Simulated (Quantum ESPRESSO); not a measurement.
Crystal: NdN.

```xyz
2
Lattice="0.0000 2.5660 2.5660 2.5660 0.0000 2.5660 2.5660 2.5660 0.0000" Properties=species:S:1:pos:R:3 pbc="T T T"
Nd    2.5660    2.5660    2.5660
N     0.0000    0.0000    0.0000
```

Base run:

| Quantity | Value |
| --- | --- |
| Program | Quantum ESPRESSO 7.5 |
| Functional | PBEsol |
| Potentials or basis | SSSP 1.3 efficiency PBE |
| Cutoff | 816 eV |
| Density cutoff | 6531 eV |
| k mesh | 9 × 9 × 9 |
| Occupations | fermi-dirac, width 0.05 eV |
| Spin | collinear spin, ferromagnetic start |
| Starting moments | [3.0, 0.0] μB |
| Hubbard terms | Nd f U = 3 eV |

Its results: band gap on the k mesh none (metal or under the smearing width); pressure -9.9 GPa; net moment 2.99 μB per cell; site moments Nd +2.98; N -0.29 μB.

**Question.** After a change of settings the same cell gave: band gap on the k mesh none (metal or under the smearing width); pressure -2.6 GPa; net moment 3.00 μB per cell; site moments Nd +2.93; N -0.11 μB. Which change was it?
A. hubbard terms from Nd f U = 3 eV to Nd f U = 5 eV
B. hubbard terms from Nd f U = 3 eV to Nd f U = 8 eV
C. hubbard terms from Nd f U = 3 eV to none; hubbard projectors from atomic to ortho-atomic

**Answer.** A.

Caveats: the potentials were made for another functional, which shifts forces and pressure; the magnetic or orbital state may not be the lowest; spin-orbit coupling is left out, which moves the levels of the heavy elements.

Wall times with 2 atoms in the input: PBEsol single point, 1.7 min; PBEsol+U single point (7 runs), 79 s to 2.5 min each. They ran on one thread of Intel Xeon 6975P-C (Granite Rapids). Launch command of the longest: `OMP_NUM_THREADS=1 pw.x -in pw.in > pw.out`. This isn't a like-for-like benchmark. The hosts were shared with other jobs.
